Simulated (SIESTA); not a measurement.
# Ag2Pt3 in SIESTA: notebook, part 2 of 2

SIESTA 5.4.2. Earlier steps stand in the parts before.

## (3) Band structure, PBE, non-collinear spin, zero start, spin-orbit coupling

Contents of Ag2Pt3.fdf:

```
SystemName                      Ag2Pt3
SystemLabel                     Ag2Pt3
NumberOfSpecies                 2
NumberOfAtoms                   5
%block ChemicalSpeciesLabel
  1  78 Pt
  2  47 Ag
%endblock ChemicalSpeciesLabel

LatticeConstant                 2.7830468100 Ang
%block LatticeParameters
  1.0000000000 0.9999999964 8.8357167661 90.0000000000 90.0000000000 120.0000000002
%endblock LatticeParameters
AtomicCoordinatesFormat         Fractional
%block AtomicCoordinatesAndAtomicSpecies
     0.6666666700     0.3333333400     0.3049993870  1  Pt
     0.0000000000     0.0000000000     0.4024996935  2  Ag
     0.6666666700     0.3333333400     0.5000000000  1  Pt
     0.0000000000     0.0000000000     0.5975003065  2  Ag
     0.6666666700     0.3333333400     0.6950006130  1  Pt
%endblock AtomicCoordinatesAndAtomicSpecies

%block kgrid.MonkhorstPack
   11   0   0  0.0
    0  11   0  0.0
    0   0   1  0.0
%endblock kgrid.MonkhorstPack
XC.Functional                   GGA
XC.Authors                      PBE
PAO.BasisSize                   DZP
PAO.EnergyShift                 0.003 Ry
Mesh.Cutoff                     800 Ry
Spin                            spin-orbit
%block DM.InitSpin
    1   0.000     0.00     0.00
    2   0.000     0.00     0.00
    3   0.000     0.00     0.00
    4   0.000     0.00     0.00
    5   0.000     0.00     0.00
%endblock DM.InitSpin
WriteOrbMom                     true
OccupationFunction              FD
ElectronicTemperature           0.05 eV
Slab.DipoleCorrection           vacuum
MaxSCFIterations                120
SCF.MustConverge                false
SCF.Mixer.Method                Pulay
SCF.Mixer.Weight                0.25
SCF.Mixer.History               8
SCF.DM.Tolerance                5.0e-05
SCF.H.Tolerance                 1.0e-03 eV
WriteForces                     true
Charge.Mulliken                 end
Charge.Hirshfeld                end
Charge.Voronoi                  end
SaveRho                         true
SaveElectrostaticPotential      true
BandLinesScale                  ReciprocalLatticeVectors
%block BandLines
    1    0.000000   0.000000   0.000000  \Gamma
   14    0.500000   0.000000   0.000000  M
    8    0.333333   0.333333   0.000000  K
   16    0.000000   0.000000   0.000000  \Gamma
    2    0.000000   0.000000   0.500000  A
   14    0.500000   0.000000   0.500000  L
    8    0.333333   0.333333   0.500000  H
   16    0.000000   0.000000   0.500000  A
    1    0.500000   0.000000   0.500000  L
    2    0.500000   0.000000   0.000000  M
    1    0.333333   0.333333   0.000000  K
    2    0.333333   0.333333   0.500000  H
%endblock BandLines
%block PAO.Basis
  Pt 5
  n=5 0 2
    2.738 0.000
  n=6 0 2
    7.326 0.000
  n=5 1 2
    3.254 0.000
  n=6 1 1
    7.326
  n=5 2 2
    5.692 0.000
  Ag 5
  n=4 0 2
    2.721 0.000
  n=5 0 2
    7.985 0.000
  n=4 1 2
    3.101 0.000
  n=5 1 1
    7.985
  n=4 2 2
    5.129 0.000
%endblock PAO.Basis
```

Potentials or basis: PseudoDojo 0.4 standard (PBE files, fully relativistic), DZP (energy shift 0.003 Ry; two zetas on semicore shells).

The run is started by

```sh
$ siesta Ag2Pt3.fdf > Ag2Pt3.out 2>&1
```

Ag2Pt3.out:

```text
Version         : 5.4.2

                           ***********************
                           *  WELCOME TO SIESTA  *
                           ***********************

 NOTE: Siesta V5 introduces some new defaults for basis-set generation
 NOTE: which might lead to slightly different numerical results.
 NOTE: Please see the manual for full details and compatibility measures.

reinit: Reading from file Ag2Pt3.fdf

reinit: -----------------------------------------------------------------------
reinit: System Name: Ag2Pt3
reinit: -----------------------------------------------------------------------
reinit: System Label: Ag2Pt3
reinit: -----------------------------------------------------------------------

NOTE on units for spin output:
{S} is the spin magnetic moment, in units of the Bohr magneton,
assuming a g-factor for the electron spin of exactly 2.
The spin magnetic moment is then numerically equal to the charge inbalance,
in units of electrons, between the spin-up and -down channels.

initatom: Reading input for the pseudopotentials and atomic orbitals ----------
Species number:   1 Atomic number:   78 Label: Pt
Species number:   2 Atomic number:   47 Label: Ag

Ground state valence configuration (from tables):   6s01  6p00  5d09  5f00
Ground state valence configuration (from tables):   5s01  5p00  4d10  4f00

---- Processing specs for species: Pt
Reading pseudopotential information in PSML from:
  Pt.psml
PSML file version: 1.1
Using libxc ids:  101 130
GGA--PBE XC_GGA_X_PBE--XC_GGA_C_PBE pb
Semicore shell(s) with  8 electrons included in the valence for Pt

---- Processing specs for species: Ag
Reading pseudopotential information in PSML from:
  Ag.psml
PSML file version: 1.1
Using libxc ids:  101 130
GGA--PBE XC_GGA_X_PBE--XC_GGA_C_PBE pb
Semicore shell(s) with  8 electrons included in the valence for Ag

---- Pseudopotential check for Pt

Pseudopotential generated from a fully relativistic atomic calculation
[... 1045 lines left out ...]
    5 20 5dyz       0.03468   0.00000     -0.000   0.000   0.000
    5 21 5dz2       0.02402   0.00000      0.000  -0.000  -0.000
    5 22 5dxz       0.03468   0.00000      0.000  -0.000   0.000
    5 23 5dx2-y2   -0.09147   0.00000     -0.000  -0.000  -0.000
    5     Total    17.98477   0.00000      0.000  -0.000  -0.000

Total              54.04178   0.00000      0.000  -0.000   0.000

Species: Ag

Atom      Orb        Charge      Spin       Svec
    2  1 4s         1.91587   0.00000      0.000  -0.000   0.000
    2  2 4s         0.03820   0.00000     -0.000  -0.000   0.000
    2  3 5s         0.77392   0.00000     -0.000   0.000  -0.000
    2  4 5s        -0.14066   0.00000      0.000  -0.000   0.000
    2  5 4py        1.94793   0.00000     -0.000  -0.000   0.000
    2  6 4pz        1.94510   0.00000      0.000   0.000   0.000
    2  7 4px        1.94793   0.00000      0.000  -0.000  -0.000
    2  8 4py        0.05717   0.00000     -0.000  -0.000  -0.000
    2  9 4pz        0.05964   0.00000     -0.000   0.000  -0.000
    2 10 4px        0.05717   0.00000     -0.000  -0.000   0.000
    2 11 5py        0.22729   0.00000      0.000  -0.000   0.000
    2 12 5pz        0.25166   0.00000      0.000   0.000  -0.000
    2 13 5px        0.22729   0.00000      0.000  -0.000   0.000
    2 14 4dxy       1.93781   0.00000     -0.000   0.000  -0.000
    2 15 4dyz       1.89812   0.00000      0.000   0.000   0.000
    2 16 4dz2       1.89081   0.00000     -0.000  -0.000  -0.000
    2 17 4dxz       1.89812   0.00000      0.000  -0.000   0.000
[... 20 lines left out ...]
    4 13 5px        0.22729   0.00000      0.000   0.000   0.000
    4 14 4dxy       1.93781   0.00000      0.000  -0.000   0.000
    4 15 4dyz       1.89812   0.00000      0.000  -0.000   0.000
    4 16 4dz2       1.89081   0.00000     -0.000   0.000   0.000
    4 17 4dxz       1.89812   0.00000      0.000   0.000  -0.000
    4 18 4dx2-y2    1.93782   0.00000     -0.000   0.000   0.000
    4 19 4dxy       0.00248   0.00000     -0.000   0.000  -0.000
    4 20 4dyz       0.04276   0.00000     -0.000   0.000  -0.000
    4 21 4dz2       0.01746   0.00000      0.000  -0.000  -0.000
    4 22 4dxz       0.04276   0.00000     -0.000  -0.000   0.000
    4 23 4dx2-y2    0.00247   0.00000     -0.000  -0.000  -0.000
    4     Total    18.97911   0.00000     -0.000   0.000  -0.000

Total              92.00000   0.00000     -0.000  -0.000   0.000

Mulliken Atomic Populations:
Atom #   charge [q] valence [e]           S      Sx [e]      Sy [e]      Sz [e]  Species
     1     0.015224   17.984776    0.000000   -0.000000   -0.000000    0.000000  Pt
     2     0.020890   18.979110    0.000000   -0.000000    0.000000   -0.000000  Ag
     3    -0.072229   18.072229    0.000000    0.000000   -0.000000    0.000000  Pt
     4     0.020890   18.979110    0.000000   -0.000000    0.000000   -0.000000  Ag
     5     0.015225   17.984775    0.000000    0.000000   -0.000000    0.000000  Pt
 Total     0.000000                0.000000   -0.000000   -0.000000    0.000000

siesta: Electric dipole (a.u.)  =    0.000000    0.000000    0.000003
siesta: Electric dipole (Debye) =    0.000000    0.000000    0.000007

Hirshfeld Atomic Populations:
Atom #   charge [q] valence [e]           S      Sx [e]      Sy [e]      Sz [e]  Species
     1    -0.035939   18.035939    0.000000   -0.000000   -0.000000    0.000000  Pt
     2     0.064251   18.935749    0.000000   -0.000000   -0.000000    0.000000  Ag
     3    -0.056625   18.056625    0.000000    0.000000   -0.000000   -0.000000  Pt
     4     0.064250   18.935750    0.000000   -0.000000    0.000000    0.000000  Ag
     5    -0.035938   18.035938    0.000000    0.000000    0.000000    0.000000  Pt
 Total    -0.000000                0.000000   -0.000000   -0.000000    0.000000

Voronoi Atomic Populations:
Atom #   charge [q] valence [e]           S      Sx [e]      Sy [e]      Sz [e]  Species
     1    -0.032969   18.032969    0.000000   -0.000000   -0.000000    0.000000  Pt
     2     0.056334   18.943666    0.000000   -0.000000   -0.000000    0.000000  Ag
     3    -0.046731   18.046731    0.000000    0.000000   -0.000000   -0.000000  Pt
     4     0.056333   18.943667    0.000000   -0.000000    0.000000    0.000000  Ag
     5    -0.032968   18.032968    0.000000    0.000000    0.000000   -0.000000  Pt
 Total    -0.000000                0.000000   -0.000000   -0.000000    0.000000
Dipole moment in unit cell =       0.0000       0.0000       0.0000 D
Electric field for dipole correction =    -0.000000    -0.000000    -0.000002 eV/Ang/e

dhscf: Vacuum level (max, mean) =    1.118227    1.116222 eV

Job completed
```

It took 7.5 min on 1 thread of Arm Neoverse V2, shared host; peak memory 0.75 GiB.

Results:

```
Free energy            : -19104.0818 eV
Largest force          : 0.068 eV/Å
Band gap on the k mesh : none (metal or under the smearing width)
Net moment             : 0.00 μB per cell
Hirshfeld charges      : Pt -0.04, -0.06; Ag +0.06 e
Voronoi charges        : Pt -0.03, -0.05; Ag +0.06 e
Work function          : 5.96 eV
```

Forces in eV/Å, atoms in the order of the input:
```
Pt   0.000  0.000 -0.025
Ag   0.000  0.000 -0.068
Pt   0.000  0.000  0.000
Ag   0.000  0.000  0.068
Pt   0.000  0.000  0.025
```

Levels at the corners of the path, in eV from the Fermi level:
```tsv
point	band 86	band 87	band 88	band 89	band 90	band 91	band 92	band 93	band 94	band 95
Γ	-2.14	-0.89	-0.89	-0.60	-0.60	-0.48	-0.48	-0.24	-0.24	0.09
M	0.56	0.67	0.67	0.70	0.70	1.17	1.17	1.47	1.47	1.91
K	-0.95	-0.62	-0.62	-0.49	-0.47	4.63	4.73	4.97	5.11	5.46
Γ	-2.14	-0.89	-0.89	-0.60	-0.60	-0.48	-0.48	-0.24	-0.24	0.09
A	-2.14	-0.89	-0.89	-0.60	-0.60	-0.48	-0.48	-0.24	-0.24	0.09
L	0.56	0.67	0.67	0.70	0.70	1.17	1.17	1.47	1.47	1.91
H	-0.95	-0.62	-0.62	-0.49	-0.47	4.63	4.73	4.97	5.11	5.46
A	-2.14	-0.89	-0.89	-0.60	-0.60	-0.48	-0.48	-0.24	-0.24	0.09
L	0.56	0.67	0.67	0.70	0.70	1.17	1.17	1.47	1.47	1.91
M	0.56	0.67	0.67	0.70	0.70	1.17	1.17	1.47	1.47	1.91
K	-0.95	-0.62	-0.62	-0.49	-0.47	4.63	4.73	4.97	5.11	5.46
H	-0.95	-0.62	-0.62	-0.49	-0.47	4.63	4.73	4.97	5.11	5.46
```

Moments on the atoms (μB; x, y, z):
```
Pt  0.00 0.00 0.00
Ag  0.00 0.00 0.00
Pt  0.00 0.00 0.00
Ag  0.00 0.00 0.00
Pt  0.00 0.00 0.00
```

Caveat: Mulliken charges of long-ranged orbitals can have an unphysical sign; the basis of atomic orbitals isn't converged, which shifts pressures, moduli and gaps.
